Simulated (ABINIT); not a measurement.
Crystal: NbC (Niobocarbide).

```xyz
2
Lattice="0.0000 2.2346 2.2346 2.2346 0.0000 2.2346 2.2346 2.2346 0.0000" Properties=species:S:1:pos:R:3 pbc="T T T"
Nb    0.0000    0.0000    0.0000
C     2.2346    2.2346    2.2346
```

Base run:

```yaml
Program: ABINIT 10.8.3 (patched build)
Functional: r2SCAN
Potentials_or_basis: JTH PAW LDA v2.0
Cutoff: 653 eV
k_mesh: 10 × 10 × 10
Occupations: fermi-dirac, width 0.05 eV
Spin: no spin polarisation
```

Its results: band gap on the k mesh none (metal or under the smearing width); pressure 3.3 GPa.

Q: The run is repeated on the same cell with these changes: potentials or basis from JTH PAW LDA v2.0 to JTH PAW PBE v2.0. What comes out?

A: Band gap on the k mesh none (metal or under the smearing width); pressure 3.7 GPa.

Caveats: the PAW data sets were made with another functional, which shifts forces and pressure a little.

Cost: of two timed runs behind this (r2SCAN band structure; inputs of 2 atoms), the shorter took 2.7 min of wall time and the longer 3.5 min, on one thread of Arm Neoverse V1. Launch command: `abinit run.abi > log 2>&1`. The hosts were shared with other jobs.
